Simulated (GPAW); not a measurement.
## HoBi in GPAW: convergence with plane-wave cutoff (eV)

Crystal: HoBi.

```
Bi Ho
1.0
     0.00000    3.11400    3.11400
     3.11400    0.00000    3.11400
     3.11400    3.11400    0.00000
Bi Ho
1 1
Direct
  0.50000 0.50000 0.50000
  0.00000 0.00000 0.00000
```

| Property | Result |
| --- | --- |
| Program | GPAW 26.7.0 |
| Task | convergence study |
| Functional | PBE |
| Potentials or basis | GPAW PAW data sets (gpaw-data 1.2.1) |
| Cutoff | 300 eV |
| Basis | pw |
| k mesh | 6 × 6 × 6 |
| Occupations | fermi-dirac, width 0.05 eV |
| Spin | collinear spin, ferromagnetic start |
| Starting moments | [0.0, 4.0] μB |

These are the settings of the first run; the series varies plane-wave cutoff (eV), with any setting tied to it.

Hardware: 1 thread of Arm Neoverse V2, on a shared host.

**Question.** The values tried are 300, 350, 400, 500, 600, 700, 800, 1000, 1200, loosest first. From which on does the pressure stay within 0.1 GPa of the tightest run that finished?

**Answer.** From 800 on.

| plane-wave cutoff (eV) | energy less the tightest run, at zero smearing (meV/atom) | pressure (GPa) | largest site moment (μB) | SCF cycles | CPU time (s) | peak memory (GiB) |
| --- | --- | --- | --- | --- | --- | --- |
| 300 | 427.77 | -1.76 | 3.57 | 16 | 32 | 0.16 |
| 350 | 219.69 | 0.49 | 3.57 | 16 | 30 | 0.17 |
| 400 | 103.78 | 1.97 | 3.56 | 16 | 45 | 0.18 |
| 500 | 22.28 | 4.01 | 3.56 | 16 | 54 | 0.2 |
| 600 | 16.05 | 4.28 | 3.56 | 16 | 57 | 0.22 |
| 700 | 8.06 | 4.17 | 3.56 | 16 | 79 | 0.24 |
| 800 | 3.06 | 4.34 | 3.56 | 16 | 100 | 0.27 |
| 1000 | 1.49 | 4.34 | 3.56 | 16 | 170 | 0.34 |
| 1200 | 0.00 | 4.39 | 3.56 | 16 | 170 | 0.39 |

Against the tightest run, the largest site moment stays within 0.02 μB from 300 on. Not settled before the last step: the energy (to 1 meV/atom). The tightest run that finished is the yardstick and may itself not be fully converged.

Caveat, for the tightest run too: one-centre terms of the f shell are cut off; the magnetic or orbital state may not be the lowest. The state reached can hang on the start; a lower one may exist.
